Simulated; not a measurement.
# TiSeS: a stretch of c alone

The task here is to estimate one member of a computed series from the others.

Program: an electronic-structure code. Level of theory: DFT PBEsol, scalar-relativistic, plane waves, PAW. These are calculated values, not measurements.

## The structure to begin with

It takes space group P3m1 (No. 156, trigonal). Conventional cell: a = 3.407 Å, b = 3.407 Å, c = 5.877 Å, α = 90.00°, β = 90.00°, γ = 120.00°. Ti (site symmetry 3m) has 3 S at 2.39 Å and 3 Se at 2.55 Å as nearest neighbours. Around Se (site symmetry 3m) lie 3 Ti at 2.55 Å. Around S (site symmetry 3m) lie 3 Ti at 2.39 Å.

Coordinates:

```
Ti Se S
1.0
     3.40718    0.00000    0.00000
    -1.70359    2.95070    0.00000
     0.00000    0.00000    5.87679
Ti Se S
1 1 1
Direct
  0.33333 0.66667 0.98492
  0.66667 0.33333 0.26064
  0.00000 0.00000 0.75444
```

It goes back to an entry of the Materials Project, which need not be the stable form.

It is the result of an earlier relaxation at this level (volume 19.69 Å³/atom; gap on the mesh: none (metal)).

The unstrained cell comes from an earlier run at this level (3 atoms, E(σ→0) -8786.7620 eV, gap none (metal)).

The first run:

input.yaml

```yaml
crystal:
  lattice:
    - [3.4071765775, 0.0, 0.0]
    - [-1.7035882888, 2.9507014713, 0.0]
    - [0.0, 0.0, 5.7592585684]
  atoms:
    - { symbol: Ti, position: [0.3333333333, 0.6666666667, 0.9849207116] }
    - { symbol: Se, position: [0.6666666667, 0.3333333333, 0.2606429296] }
    - { symbol: S, position: [0.0, 0.0, 0.7544373488] }
basis:
  ecutwfc: 420
kpoints:
  mp_grid: { grid: [15, 15, 8] }
hamiltonian:
  xc: pbesol
scf:
  occupations: { method: gaussian, width: 0.1 }
output:
  forces: true
  stress: true
  eigenvalues: true
relax:
  adjacent_minimum: "off"
  f_tol: 0.008
  max_steps: 40
```

Command:

```console
$ dft run input.yaml --threads 1 --pin off --max-ram 1331MiB --backend cpu --events-out ev --progress --plain --runs-dir out
```

Among the steps run: The cell strained by -2.0 %; The cell strained by +2.0 %; Strain -4.0 %; The cell strained by +4.0 %; At -6.0 %; The cell strained by +6.0 %.

One of the session's tables, all rows but one given; the rest of the session is left out.

| strain (%) | ΔE (meV/atom) | c (Å) |
| --- | --- | --- |
| -6.0 | 10.0 | 5.524 |
| -4.0 | 3.9 | 5.642 |
| -2.0 | 0.9 | 5.759 |
| +0.0 | 0.0 | 5.877 |
| +2.0 | 0.7 | 5.994 |
| +4.0 | ? | ? |
| +6.0 | 4.6 | 6.229 |

Estimate the missing values for strain (%) = +4.0.

Worked estimate for «ΔE (meV/atom)». A straight line through the neighbours (2.0, 0.7) and (6.0, 4.6) gives 0.7 + (4.6 − 0.7) × (4.0 − 2.0) / (6.0 − 2.0) = 2.6; a parabola fitted to 3 rows on both sides gives 2.2.

**Answer.** ΔE (meV/atom): 2.4; c (Å): 6.112. In «ΔE (meV/atom)» the line misses by +0.2 and the parabola by -0.2.

ΔE is over the unstrained cell. Stress in GPa, positive in compression, on the Cartesian axes of the input. 

To keep in mind: Layers here are held mostly by dispersion, which this level lacks, so their spacing and the stiffness across them are unreliable there. Warnings in the runs' records: stress scf threshold loose.

Wall-clock times with 3 atoms in the input: PBEsol single point, 21 s; PBEsol cell relaxation, 36 s; PBEsol relaxation (6 runs), 64 to 74 s each. They ran on one thread (processor not recorded). The times give a sense of scale, and aren't a controlled comparison. The program was a development build.
